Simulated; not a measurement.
Te on an O site in SnO$_{2}$

Level of theory: DFT PBE, scalar-relativistic, plane waves, PAW. Settings: 420 eV cutoff, 2×2×2 k-mesh, shifted by half a step, Gaussian smearing of 0.01 eV, collinear spin in charge +1, -1 alone.

Host crystal, relaxed:

```cif
data_structure
_symmetry_space_group_name_H-M 'P 1'
_symmetry_Int_Tables_number 1
_cell_length_a 4.8265
_cell_length_b 4.8284
_cell_length_c 3.2382
_cell_angle_alpha 90.000
_cell_angle_beta 90.000
_cell_angle_gamma 90.000
_cell_volume 75.46
loop_
_atom_site_label
_atom_site_type_symbol
_atom_site_fract_x
_atom_site_fract_y
_atom_site_fract_z
_atom_site_occupancy
Sn1 Sn 0.50000 0.50000 0.50000 1
Sn2 Sn 0.00000 0.00000 0.00000 1
O1 O 0.30650 0.30666 0.00000 1
O2 O 0.80650 0.19334 0.50000 1
O3 O 0.19350 0.80666 0.50000 1
O4 O 0.69350 0.69334 0.00000 1
```

Supercell of 48 atoms, rows in host cell vectors: 1 1 2; 1 -1 -2; -1 1 -2. Atoms relax at the host's cell, keeping the symmetry that the supercell leaves at the site. The cell is small, so energies carry finite-size errors of tenths of an eV. The host's Kohn–Sham gap is 0.68 eV.

Spin-orbit coupling is left out, which matters for the bands and energies of heavy elements. Starting moments were lost in some runs.

Defect: Te on an O site, charge -1.

Command:

```bash
dft run input.yaml --threads 4 --pin off --max-ram 10240MiB --backend cpu --events-out ev --progress --plain --runs-dir out
```

The input:

```yaml
crystal:
  lattice:
    - [4.8265176762, 4.8283676354, 6.4763332752]
    - [4.8265176762, -4.8283676354, -6.4763332752]
    - [-4.8265176762, 4.8283676354, -6.4763332752]
  atoms:
    - { symbol: Sn, position: [0.5185304652, 0.8834034826, 0.8758974564], spin: 0.25 }
    - { symbol: Sn, position: [0.4866277909, 0.6162613078, 0.6222073071] }
    - { symbol: Sn, position: [0.4866277909, 0.3644204838, 0.3703664831] }
    - { symbol: Sn, position: [0.5185304652, 0.1426330088, 0.1351269826], spin: 0.25 }
    - { symbol: Sn, position: [-0.0015333526, 0.374808746, 0.8728565914] }
    - { symbol: Sn, position: [0.0133323437, 0.1457809325, 0.6287230332] }
    - { symbol: Sn, position: [0.0133323437, 0.8846093105, 0.3675514112] }
    - { symbol: Sn, position: [-0.0015333526, 0.625610056, 0.1236579014] }
    - { symbol: Sn, position: [-0.0697810091, 0.7794404816, 0.6507785094], spin: 0.25 }
    - { symbol: Sn, position: [0.0014380204, 0.495967838, 0.5040072215] }
    - { symbol: Sn, position: [0.001757831, 0.260136465, 0.2416213661] }
    - { symbol: Sn, position: [0.0014380204, -0.0025692011, 0.0054701824] }
    - { symbol: Sn, position: [0.5054284726, 0.2534854787, 0.7519429939] }
    - { symbol: Sn, position: [0.508866092, 0.0030751359, 0.5021354273] }
    - { symbol: Sn, position: [0.5051893894, 0.7451108776, 0.2600785118] }
    - { symbol: Sn, position: [0.508866092, 0.5067306647, 0.0057909561] }
    - { symbol: Te, position: [0.2363588538, 0.8141768999, 0.9221819539], spin: 0.25 }
    - { symbol: O, position: [0.3043444924, 0.645898748, 0.6536067566] }
    - { symbol: O, position: [0.3000879449, 0.3977630298, 0.4023249151] }
    - { symbol: O, position: [0.3043444924, 0.1507377358, 0.1584457444] }
    - { symbol: O, position: [0.808742742, 0.4012763453, 0.9074663967] }
    - { symbol: O, position: [0.8109837265, 0.1558098452, 0.6546120518] }
    - { symbol: O, position: [0.8234615945, 0.8824544995, 0.441007095] }
    - { symbol: O, position: [0.8109837265, 0.6563716747, 0.1551738813] }
    - { symbol: O, position: [0.503016974, 0.0312579373, 0.7184145162] }
    - { symbol: O, position: [0.5025125171, 0.7756588433, 0.4781227691] }
    - { symbol: O, position: [0.5025125171, 0.524389748, 0.2268536738] }
    - { symbol: O, position: [0.503016974, 0.2846024578, 0.9717590367] }
    - { symbol: O, position: [0.9769976051, 0.5069898482, 0.7051245956] }
    - { symbol: O, position: [0.9935611657, 0.2719236541, 0.4611084577] }
    - { symbol: O, position: [0.9935611657, 0.032452708, 0.2216375116] }
    - { symbol: O, position: [0.9769976051, 0.7718730095, 0.9700077569] }
    - { symbol: O, position: [0.5387892378, 0.7380239569, 0.0571347589] }
    - { symbol: O, position: [0.4992992696, 0.4706395511, 0.7776480314] }
    - { symbol: O, position: [0.4992992696, 0.2216512382, 0.5286597185] }
    - { symbol: O, position: [0.5387892378, 0.9816544788, 0.3007652809] }
    - { symbol: O, position: [0.0012732075, 0.2196212715, 0.0241485559] }
    - { symbol: O, position: [0.0023835172, 1.0017277765, 0.7862313174] }
    - { symbol: O, position: [0.0023835172, 0.7161521998, 0.5006557408] }
    - { symbol: O, position: [0.0012732075, 0.4771246516, 0.281651936] }
    - { symbol: O, position: [0.7042194335, 0.1108593699, 0.0933600635] }
    - { symbol: O, position: [0.6942710472, 0.8443426111, 0.8419839595] }
    - { symbol: O, position: [0.6754103794, 0.5861371211, 0.5892732582] }
    - { symbol: O, position: [0.6942710472, 0.3522870877, 0.3499284362] }
    - { symbol: O, position: [0.1948123702, 0.5833769888, 0.1114353813] }
    - { symbol: O, position: [0.2043638046, 0.3637763688, 0.8486905205] }
    - { symbol: O, position: [0.1961961494, 0.0944099914, 0.601786158] }
    - { symbol: O, position: [0.2043638046, 0.8556732841, 0.3405874358] }
  host:
    lattice:
      - [4.8265176762, 0.0, 0.0]
      - [0.0, 4.8283676354, 0.0]
      - [0.0, 0.0, 3.2381666376]
    atoms:
      - { symbol: Sn, position: [0.5, 0.5, 0.5] }
      - { symbol: Sn, position: [0.0, 0.0, 0.0] }
      - { symbol: O, position: [0.306496248, 0.3066616298, 0.0] }
      - { symbol: O, position: [0.806496248, 0.1933383702, 0.5] }
      - { symbol: O, position: [0.193503752, 0.8066616298, 0.5] }
      - { symbol: O, position: [0.693503752, 0.6933383702, 0.0] }
total_charge: -1
basis:
  ecutwfc: 420
  xc_grid: 2
kpoints:
  mp_grid: { grid: [2, 2, 2], shift: [0.5, 0.5, 0.5] }
hamiltonian:
  xc: pbe
scf:
  occupations: { method: gaussian, width: 0.01 }
output:
  forces: true
  stress: false
  eigenvalues: true
  populations: true
  charged_corrections:
    defect_position: [0.30657894, 0.90324812, 0.90333081]
    epsilon: [[14.0283, 0.0, 0.0], [0.0, 14.0284, 0.0], [0.0, 0.0, 10.8953]]
  write_density: true
  write_potential: true
  elf: true
  volumetric_format: npy
magnetization:
  spin_polarized: true
relax:
  adjacent_minimum: "off"
  f_tol: 0.025
  max_steps: 45
```

From the output:

```
Warning: RAYON_NUM_THREADS=4 ignored (pool sized by the plan → 4); use --threads N
Crystal: 48 atoms, lattice volume = 603.703 Å³
Basis set: ecut = 420 eV, 11809 PW (Γ), exchange–correlation on 128×128×128 points (8 copies of the dense FFT grid, shifted against one another)
Bands: 262, of which v1, the nominal top of the filled ones, is band 214 counted from 1 (213 counted from 0)
Symmetry: 2 space group operations
Space group: Cm (ITA 8), of the structure as read, at distance tolerance 8.5e-5 Å
k-points: 4 of 8 (time reversal used)
relax step   1: F+E_penalty+E_count = -120939.84679786 eV  Δ(F+E_penalty+E_count) = +0.000e0 eV  max|allowed force component| = 1.875e-1 eV/Å  Δτ_max = 0.0000 Å
relax step   2: F+E_penalty+E_count = -120939.85269427 eV  Δ(F+E_penalty+E_count) = -5.896e-3 eV  max|allowed force component| = 3.141e-1 eV/Å  Δτ_max = 0.0324 Å
relax step   3: F+E_penalty+E_count = -120939.85819116 eV  Δ(F+E_penalty+E_count) = -5.497e-3 eV  max|allowed force component| = 5.484e-2 eV/Å  Δτ_max = 0.0239 Å
relax step   4: F+E_penalty+E_count = -120939.85948803 eV  Δ(F+E_penalty+E_count) = -1.297e-3 eV  max|allowed force component| = 3.163e-2 eV/Å  Δτ_max = 0.0135 Å
relax step   5: F+E_penalty+E_count = -120939.86039669 eV  Δ(F+E_penalty+E_count) = -9.087e-4 eV  max|allowed force component| = 2.510e-2 eV/Å  Δτ_max = 0.0076 Å
relax step   6: F+E_penalty+E_count = -120939.86072073 eV  Δ(F+E_penalty+E_count) = -3.240e-4 eV  max|allowed force component| = 3.986e-2 eV/Å  Δτ_max = 0.0187 Å
relax step   7: F+E_penalty+E_count = -120939.86131635 eV  Δ(F+E_penalty+E_count) = -5.956e-4 eV  max|allowed force component| = 6.329e-3 eV/Å  Δτ_max = 0.0073 Å
relax step   8: F+E_penalty+E_count = -120939.86131657 eV  Δ(F+E_penalty+E_count) = -2.211e-7 eV  max|allowed force component| = 6.287e-3 eV/Å  Δτ_max = 0.0000 Å
SCF converged after 3 iterations
Free energy (F): -120939.861317 eV
E sigma→0 (E₀):  -120939.861099 eV
Fermi energy:    11.669914 eV
```

The relaxation gained 0.01 eV in 8 steps. The run took 3.6 min on 4 threads of AMD EPYC 9R45 96-Core Processor (Zen 5), with other jobs on the host, peak memory 3.6 GiB.